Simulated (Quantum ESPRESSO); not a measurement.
# Nb3Si in Quantum ESPRESSO: convergence with smearing width

Input of the first run (smearing width 0.5 eV); the others differ in this setting and in those tied to it:

pw.in

```
&CONTROL
  calculation = 'scf'
  prefix = 'pwscf'
  outdir = './tmp'
  pseudo_dir = './pseudo'
  tprnfor = .true.
  tstress = .true.
  disk_io = 'nowf'
/
&SYSTEM
  ibrav = 0
  nat = 4
  ntyp = 2
  ecutwfc = 82
  nbnd = 30
  occupations = 'smearing'
  smearing = 'gaussian'
  degauss = 0.03674932
/
&ELECTRONS
  conv_thr = 8d-10
  electron_maxstep = 120
  mixing_beta = 0.5
/
ATOMIC_SPECIES
Nb    92.9064 Nb.upf
Si    28.0850 Si.upf
CELL_PARAMETERS angstrom
   4.2200000000    0.0000000000    0.0000000000
   0.0000000000    4.2200000000    0.0000000000
   0.0000000000    0.0000000000    4.2200000000
ATOMIC_POSITIONS crystal
Nb     0.5000000000    0.5000000000    0.0000000000
Nb     0.5000000000    0.0000000000    0.5000000000
Nb     0.0000000000    0.5000000000    0.5000000000
Si     0.0000000000    0.0000000000    0.0000000000
K_POINTS automatic
6 6 6 0 0 0
```

Potentials or basis: unnamed-code NC SR PBE.

Launch:

```console
$ OMP_NUM_THREADS=1 pw.x -in pw.in > pw.out
```

Hardware: 1 thread of Arm Neoverse V1, on a shared host.

The values tried are 0.5 eV, 0.3 eV, 0.2 eV, 0.136 eV, 0.1 eV, 0.05 eV, 0.025 eV, 0.01 eV, loosest first. From which on does the pressure stay within 0.1 GPa of the tightest run that finished?

From 0.1 eV on.

| smearing width | energy less the tightest run, at zero smearing (meV/atom) | pressure (GPa) | SCF cycles | CPU time (s) | peak memory (GiB) |
| --- | --- | --- | --- | --- | --- |
| 0.5 eV | -10.64 | -15.08 | 10 | 67 | 0.17 |
| 0.3 eV | -3.74 | -15.28 | 10 | 65 | 0.17 |
| 0.2 eV | -0.89 | -15.36 | 10 | 65 | 0.17 |
| 0.136 eV | -0.06 | -15.41 | 10 | 65 | 0.17 |
| 0.1 eV | 0.09 | -15.45 | 11 | 69 | 0.17 |
| 0.05 eV | 0.06 | -15.51 | 9 | 57 | 0.17 |
| 0.025 eV | -0.01 | -15.54 | 11 | 68 | 0.17 |
| 0.01 eV | 0.00 | -15.54 | 10 | 64 | 0.17 |

Against the tightest run, the energy stays within 1 meV/atom from 0.2 eV on. Narrower smearing needs a denser k mesh, so at a fixed mesh the narrowest width isn't the most accurate. The tightest run that finished is the yardstick and may itself not be fully converged.

Caveat, for the tightest run too: so large a pressure means that the cell lies far from this level's equilibrium, or that cutoff or potentials fall short.

The version of Quantum ESPRESSO was 7.5.
